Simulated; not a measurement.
Wanted: the native input for a run.

```
Task                : single point
Functional          : PBE
Potentials or basis : built-in PAW
Cutoff              : 420 eV (not typed: the program's choice for these potentials)
k mesh              : 6 × 6 × 6
Occupations         : fermi-dirac, width 0.05 eV
Spin                : collinear spin, ferromagnetic start
Starting moments    : [1.0, 1.0, 1.0, 0.5] μB
Fixed moment        : 3.5 μB
```

The system is TiCo3.

```
Co Ti
1.0
     3.57100    0.00000    0.00000
     0.00000    3.57100    0.00000
     0.00000    0.00000    3.57100
Co Ti
3 1
Direct
  0.50000 0.50000 0.00000
  0.50000 0.00000 0.50000
  0.00000 0.50000 0.50000
  0.00000 0.00000 0.00000
```

One way to write it, as run:

input.yaml

```yaml
crystal:
  lattice:
    - [3.571, 0.0, 0.0]
    - [0.0, 3.571, 0.0]
    - [0.0, 0.0, 3.571]
  atoms:
    - { symbol: Co, position: [0.5, 0.5, 0.0], spin: 1.0 }
    - { symbol: Co, position: [0.5, 0.0, 0.5], spin: 1.0 }
    - { symbol: Co, position: [0.0, 0.5, 0.5], spin: 1.0 }
    - { symbol: Ti, position: [0.0, 0.0, 0.0], spin: 0.5 }
hamiltonian:
  xc: pbe
  pseudopotentials: { kind: paw }
magnetization:
  spin_polarized: true
  initial_magnetization: 3.5
  spin_locking: { lock_magnetization: hard }
kpoints:
  mp_grid: { grid: [6, 6, 6] }
scf:
  occupations: { method: fermi_dirac, width: 0.05 }
  lower_state_search: "off"
output:
  forces: true
  stress: true
  eigenvalues: true
```

Potentials or basis: built-in PAW.

Launch:

```bash
$ dft run input.yaml --threads 2 --pin off --max-ram 5632MiB --backend cpu --events-out ev --progress --plain --runs-dir out
```

Results of the run:

```
Pressure        : 9.4 GPa
Net moment      : 3.50 μB per cell
Absolute moment : 4.18 μB per cell
Site moments    : Co +1.27; Ti -0.22 μB
```

Caveat: the total moment is fixed, so each spin has its own Fermi level; the starting moments weren't kept; the thresholds are loose for stress.

Wall time 2.3 s on 2 threads of Arm Neoverse V2, with other jobs on the host, peak memory 0.34 GiB.
